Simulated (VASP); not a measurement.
## MnSe under changes of volume

One of the cells (18.393 Å³/atom); the others are scaled copies at fixed shape and fractional positions:

```xyz
2
Lattice="0.0000 2.6397 2.6397 2.6397 0.0000 2.6397 2.6397 2.6397 0.0000" Properties=species:S:1:pos:R:3 pbc="T T T"
Se    2.6397    2.6397    2.6397
Mn    2.6397    2.6397    0.0000
```

The cell is a database's computed one.

* Program: VASP 6.6.1
* Functional: PBEsol
* Potentials or basis: VASP PAW PBE potentials, release 64 (Se, Mn_pv)
* Cutoff: 520 eV
* k mesh: 8 × 8 × 8
* Occupations: fermi-dirac, width 0.05 eV
* Spin: collinear spin, ferromagnetic start
* Starting moments: [0.0, 4.0] μB

```tsv
volume (Å³/atom)	energy over the lowest point (meV/atom)	pressure (GPa)	moment (μB per cell)
17.658	6.38	2.1	4.36
18.025	1.92	1.1	4.46
18.393	0.00	0.0	4.53
18.761	?	?	?
19.129	4.78	-2.4	4.62
```

Task: What does the run at 18.761 Å³/atom give?

Result: Energy over the lowest point 0.92 meV/atom; pressure -1.2 GPa; moment 4.58 μB per cell.

Worked out: A Birch-Murnaghan fit of order 2 (a polynomial in V^(-2/3)) to the other rows has its minimum at 18.43 Å³/atom with B0 = V·E''(V) = 59 GPa. It gives 1.20 meV/atom at 18.761 Å³/atom, against the run's 0.92, and -dE/dV = -1.0 GPa, against -1.2. A parabola through the other rows of the moment, of slope 0.119 μB per Å³/atom there, gives 4.59 μB, against the run's 4.58.

Energies are extrapolated to zero smearing.

Caveats: the PAW data sets were made with another functional, which shifts forces and pressure a little; a cell with one magnetic atom can't hold antiferromagnetic order, which such compounds often take.

Cost: 5 timed runs behind this (PBEsol equation of state; inputs of 2 atoms) needed 20 to 22 s of wall time each (median 22 s), on one MPI rank of Intel Xeon Platinum 8488C (Sapphire Rapids). Launch command: `mpirun -np 1 vasp_std > vasp.out`. The hosts were shared with other jobs, which can slow a run.
